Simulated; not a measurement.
**ZrS: convergence and cost**

An exercise on one series of results from a longer session: the logs are not shown, and one member is left open.

The COD entry's cell or inner coordinates are ideal or old and differ from later refinements, so a difference from it is no clean test against experiment.

Program: an electronic-structure code. Level of theory: DFT PBEsol, scalar-relativistic, plane waves, PAW for the base; runs at other levels say so in their headings and inputs. These are calculated values, not measurements.

1 further run of the same task is left out (set aside as unsound or not needed).

## The structure to begin with

Symmetry: Fm-3m, No. 225, cubic system. The conventional cell has a = 5.250 Å, b = 5.250 Å, c = 5.250 Å, α = 90.00°, β = 90.00°, γ = 90.00°. Around Zr (site symmetry m-3m) lie 6 S at 2.62 Å. S (site symmetry m-3m) is surrounded by 6 Zr at 2.62 Å.

As a file:

```cif
data_structure
_symmetry_space_group_name_H-M 'Fm-3m'
_symmetry_Int_Tables_number 225
_cell_length_a 5.2500
_cell_length_b 5.2500
_cell_length_c 5.2500
_cell_angle_alpha 90.000
_cell_angle_beta 90.000
_cell_angle_gamma 90.000
_cell_volume 144.70
loop_
_atom_site_label
_atom_site_type_symbol
_atom_site_symmetry_multiplicity
_atom_site_Wyckoff_symbol
_atom_site_fract_x
_atom_site_fract_y
_atom_site_fract_z
_atom_site_occupancy
Zr1 Zr 4 a 0.00000 0.00000 0.00000 1
S1 S 4 b 0.50000 0.00000 0.00000 1
```

The structure comes from the Crystallography Open Database; it is used as listed.

## The base input

File input.yaml:

```yaml
crystal:
  lattice:
    - [0.0, 2.625, 2.625]
    - [2.625, 0.0, 2.625]
    - [2.625, 2.625, 0.0]
  atoms:
    - { symbol: Zr, position: [0.0, 0.0, 0.0] }
    - { symbol: S, position: [0.5, 0.5, 0.5] }
basis:
  ecutwfc: 420
kpoints:
  mp_grid: { grid: [14, 14, 14] }
hamiltonian:
  xc: pbesol
scf:
  occupations: { method: gaussian, width: 0.1 }
output:
  forces: true
  stress: true
  eigenvalues: true
  populations: true
```

Its results, from an earlier run: -2508.2828 eV/atom at zero smearing, pressure -6.43 GPa, largest force 0.000 eV/Å, no gap on the mesh, in 6 SCF cycles and 2.5 s.

The first run:

File input.yaml:

```yaml
crystal:
  lattice:
    - [0.0, 2.625, 2.625]
    - [2.625, 0.0, 2.625]
    - [2.625, 2.625, 0.0]
  atoms:
    - { symbol: Zr, position: [0.0, 0.0, 0.0] }
    - { symbol: S, position: [0.5, 0.5, 0.5] }
basis:
  ecutwfc: 420
kpoints:
  mp_grid: { grid: [14, 14, 14] }
hamiltonian:
  xc: lda
scf:
  occupations: { method: gaussian, width: 0.1 }
output:
  forces: true
  stress: true
  eigenvalues: true
relax:
  adjacent_minimum: "off"
  f_tol: 0.01
  max_steps: 60
  cell: { stress_tol: 0.05 }
```

Launch:

```
$ dft run input.yaml --threads 1 --pin off --max-ram 2560MiB --backend cpu --events-out ev --progress --plain --runs-dir out
```

Among the steps run: Relaxing with functional LDA; Relaxation, functional: PBEsol; Relaxation, functional: PBE; Relaxing with functional r2SCAN.

One table of the session follows, with a row left open; its other results are not shown here.

| functional | a (Å) | volume (Å³/atom) |
| --- | --- | --- |
| LDA | ? | ? |
| PBEsol | 5.166 | 17.23 |
| PBE | 5.229 | 17.87 |
| r2SCAN | 5.225 | 17.83 |

Estimate the missing values for LDA.

**Answer.** a (Å): 5.134; volume (Å³/atom): 16.91. In the column «a (Å)» it is the lowest.

Caveats from the session: The reported cell holds thermal expansion and zero-point motion, which these runs lack, so a slightly small volume is expected.

Wall time of the runs with 2 atoms in the input, where recorded: PBEsol single point, 2.5 s; PBE cell relaxation, 7.2 s; PBEsol cell relaxation, 8.5 s; LDA cell relaxation, 11 s; r2SCAN cell relaxation, 16 s. They ran on one thread of Intel Xeon 6975P-C (Granite Rapids). This isn't a like-for-like benchmark. The hosts were shared with other jobs. The program was a development build.
